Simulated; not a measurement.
Starting structure of a cell relaxation (symmetry kept):

```cif
data_structure
_symmetry_space_group_name_H-M 'I4/mmm'
_symmetry_Int_Tables_number 139
_cell_length_a 4.9892
_cell_length_b 4.9892
_cell_length_c 15.8807
_cell_angle_alpha 90.000
_cell_angle_beta 90.000
_cell_angle_gamma 90.000
_cell_volume 395.31
loop_
_atom_site_label
_atom_site_type_symbol
_atom_site_symmetry_multiplicity
_atom_site_Wyckoff_symbol
_atom_site_fract_x
_atom_site_fract_y
_atom_site_fract_z
_atom_site_occupancy
Ba1 Ba 4 e 0.50000 0.50000 0.14184 1
Zr1 Zr 2 a 0.00000 0.00000 0.00000 1
S1 S 4 c 0.00000 0.50000 0.00000 1
S2 S 4 e 0.50000 0.50000 0.33734 1
```

The calculation used DFT PBE, scalar-relativistic, plane waves, PAW.

Settings: cutoff 420 eV, Γ-centred mesh 8×8×8 on the computed 7-atom cell, Gaussian smearing of 0.02 eV; no spin polarisation.

Task: What does it relax to?

Result: The volume goes down by 0.09 Å³/atom to 28.15 Å³/atom, and the energy falls by 0.3 meV/atom. Final structure:
```cif
data_structure
_symmetry_space_group_name_H-M 'I4/mmm'
_symmetry_Int_Tables_number 139
_cell_length_a 4.9927
_cell_length_b 4.9927
_cell_length_c 15.8091
_cell_angle_alpha 90.000
_cell_angle_beta 90.000
_cell_angle_gamma 90.000
_cell_volume 394.07
loop_
_atom_site_label
_atom_site_type_symbol
_atom_site_symmetry_multiplicity
_atom_site_Wyckoff_symbol
_atom_site_fract_x
_atom_site_fract_y
_atom_site_fract_z
_atom_site_occupancy
Ba1 Ba 4 e 0.50000 0.50000 0.14171 1
Zr1 Zr 2 a 0.00000 0.00000 0.00000 1
S1 S 4 c 0.00000 0.50000 0.00000 1
S2 S 4 e 0.50000 0.50000 0.33648 1
```

Cost: 1 run of about 2.1 core-minutes, on Arm Neoverse V2 (shared hosts).